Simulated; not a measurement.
Input of a run:

The input input.yaml:

```yaml
crystal:
  lattice:
    - [3.38, 0.0, 0.0]
    - [0.0, 3.79, 0.0]
    - [0.0, 0.0, 8.03]
  atoms:
    - { symbol: Ti, position: [0.5, 0.0, 0.878] }
    - { symbol: Ti, position: [0.0, 0.5, 0.122] }
    - { symbol: Cl, position: [0.0, 0.0, 0.68] }
    - { symbol: Cl, position: [0.5, 0.5, 0.32] }
    - { symbol: O, position: [0.0, 0.0, 0.065] }
    - { symbol: O, position: [0.5, 0.5, 0.935] }
kpoints:
  mp_grid: { grid: [8, 7, 4] }
scf:
  occupations: { method: fermi_dirac, width: 0.05 }
hamiltonian:
  xc: pbe
  pseudopotentials: { kind: all_electron, lapw: { basis_error: 0.001 } }
output:
  forces: true
  stress: true
  eigenvalues: true
  populations: true
```

Potentials or basis: all-electron LAPW, scalar-relativistic.

The run is started by

```sh
$ dft run input.yaml --threads 4 --pin off --max-ram 12288MiB --backend cpu --events-out ev --progress --plain --runs-dir out
```

(1) Predict the Loewdin charges.

(2) Predict the pressure.

Answers

(1) Ti +1.06; Cl -0.23; O -0.73 e.

(2) 2.2 GPa.

Caveat: this functional lacks dispersion, which binds the layers, so the pressure and a relaxed spacing across them are unreliable; semilocal functionals often make such compounds metallic where correlation or magnetic order opens a gap, which also shifts bond lengths.

The gap isn't set beside the measured one, since this odd mesh misses points on the zone boundary.

Time and hardware: the PBE single point behind this (6 atoms in its input) needed 24 s of wall time on 4 threads of AMD EPYC 9R14 (Zen 4), with a peak memory of 1.3 GiB. The host was shared, and the program was a development build.
